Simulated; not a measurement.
# TiAg: the effect of target pressure

Crystal: TiAg.

```
Ag Ti
1.0
     2.90381    0.00000    0.00000
     0.00000    2.90381    0.00000
     0.00000    0.00000    8.13270
Ag Ti
2 2
Direct
  0.50000 0.00000 0.62675
  0.00000 0.50000 0.37325
  0.50000 0.00000 0.11651
  0.00000 0.50000 0.88349
```

The cell comes from a database or a generator and needn't be the stable form of this composition.

Alike in all runs:

| Item | Value |
| --- | --- |
| Program | unnamed code |
| Task | relaxation of cell and atoms |
| Functional | PBEsol |
| Potentials or basis | built-in PAW |
| Cutoff | 420 eV (not typed: the program's choice for these potentials) |
| k mesh | 9 × 9 × 4 |
| Occupations | fermi-dirac, width 0.05 eV |
| Spin | no spin polarisation |

Each run relaxes the cell or the atoms first.

```csv
target pressure,relaxed volume (Å³/atom)
0 GPa,16.61
2 GPa,16.35
5 GPa,15.99
10 GPa,15.49
20 GPa,14.69
30 GPa,?
```

Problem. What does the run with target pressure 30 GPa give?

Solution. Relaxed volume 14.05 Å³/atom.

Worked out: In Murnaghan's law V^(-B') rises as a straight line in P. The other rows fit best with B' = 4.7, V0 = 16.61 Å³/atom and B0 = 120 GPa, which gives 14.08 Å³/atom at 30 GPa, against the run's 14.05.

Caveats: the plane-wave basis is chosen anew once the cell has moved, so the energies of steps on either side of that aren't comparable; the PAW data sets come from PBE, with cores solved anew for the run's functional, which leaves a small shift of forces and pressure; the volume moved by over 15 % (some runs).

Runs at the PBE level aren't shown here.

Timing: 6 timed runs behind this (PBEsol cell relaxation; inputs of 4 atoms) took 29 to 41 s of wall time each (median 33 s), on 2 threads of Arm Neoverse N1. Launch command: `dft run input.yaml --threads 2 --pin off --max-ram 5632MiB --backend cpu --events-out ev --progress --plain --runs-dir out`. The hosts were shared, and the program was a development build.
